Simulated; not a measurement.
**TlNi2S2 (I4/mmm): equation of state**

One table from this session's results is given with a row withheld; the runs are named, their logs left out.

Method: DFT PBE, scalar-relativistic, plane waves, PAW.

The runs add the D3(BJ) dispersion term to the functional named.

## The structure to begin with

The structure is tetragonal, space group I4/mmm (No. 139). Conventional cell: a = 3.756 Å, b = 3.756 Å, c = 12.517 Å, α = 90.00°, β = 90.00°, γ = 90.00°. Tl (site symmetry 4/mmm) is surrounded by 8 S at 3.28 Å and 8 Ni at 3.65 Å and 4 Tl at 3.76 Å. Ni (site symmetry -4m2) has 4 S at 2.23 Å as nearest neighbours. Around S (site symmetry 4mm) lie 4 Ni at 2.23 Å.

Coordinates:

```xyz
5
Lattice="-1.8778 1.8778 6.2587 1.8778 -1.8778 6.2587 1.8778 1.8778 -6.2587" Properties=species:S:1:pos:R:3 pbc="T T T"
Tl    0.0000    0.0000    0.0000
Ni    0.0000    1.8778    3.1294
Ni    1.8778    0.0000    3.1294
S     0.0000    0.0000    4.3398
S     0.0000    0.0000    8.1776
```

An earlier run at PBE left this cell at 17.655 Å³/atom and 0.03 GPa (14×14×14 mesh).

Volume factors to run: 0.980, 1.020, 0.960, 1.040.

The first run:

The input, input.yaml:

```yaml
crystal:
  lattice:
    - [-1.8652083883, 1.8652083883, 6.2167080908]
    - [1.8652083883, -1.8652083883, 6.2167080908]
    - [1.8652083883, 1.8652083883, -6.2167080908]
  atoms:
    - { symbol: Tl, position: [0.0, 0.0, 0.0] }
    - { symbol: Ni, position: [0.75, 0.25, 0.5] }
    - { symbol: Ni, position: [0.25, 0.75, 0.5] }
    - { symbol: S, position: [0.3467001453, 0.3467001453, 0.0] }
    - { symbol: S, position: [0.6532998547, 0.6532998547, 0.0] }
basis:
  ecutwfc: 420
  ecutrho_ratio: 4
kpoints:
  mp_grid: { grid: [14, 14, 14] }
hamiltonian:
  xc: pbe
  dispersion: d3bj
scf:
  occupations: { method: gaussian, width: 0.05 }
output:
  forces: true
  stress: true
  eigenvalues: true
relax:
  f_tol: 0.01
  max_steps: 40
  cell: { stress_tol: 0.1, fix: [volume] }
```

Started as:

```bash
$ dft run input.yaml --threads 2 --pin off --max-ram 5120MiB --backend cpu --events-out ev --progress --plain --runs-dir out
```

Among the steps run: Scaling the volume by 0.980; Scaling the volume by 1.020; Volume × 0.960; Volume × 1.040.

One of the session's tables, all rows but one given; the rest of the session is left out.

It belongs to the step «The fit». 

| volume (Å³/atom) | energy (meV/atom) | pressure (GPa) |
| --- | --- | --- |
| 16.949 | 5.31 | 2.52 |
| 17.302 | 1.27 | 1.19 |
| 17.655 | 0.00 | 0.03 |
| 18.009 | ? | ? |
| 18.362 | 4.40 | -1.86 |

Estimate the missing values for volume (Å³/atom) = 18.009.

Worked estimate for «energy (meV/atom)». A straight line through the neighbours (17.655, 0.00) and (18.362, 4.40) gives 0.00 + (4.40 − 0.00) × (18.009 − 17.655) / (18.362 − 17.655) = 2.20; a parabola fitted to 3 rows on both sides gives 1.05.

The run gave: energy (meV/atom): 1.15; pressure (GPa): -1.01. In «energy (meV/atom)» the line misses by +1.05 and the parabola by -0.10.

Wall times with 5 atoms in the input, where recorded: PBE+D3(BJ) fixed-volume relaxation (4 runs), 2.6 to 3.1 min each; PBE+D3(BJ) single point, 3.8 min. They ran on 2 threads of Arm Neoverse N1. Each time covers all that its run computed. The hosts were shared, so the times are rough. The program was a development build.
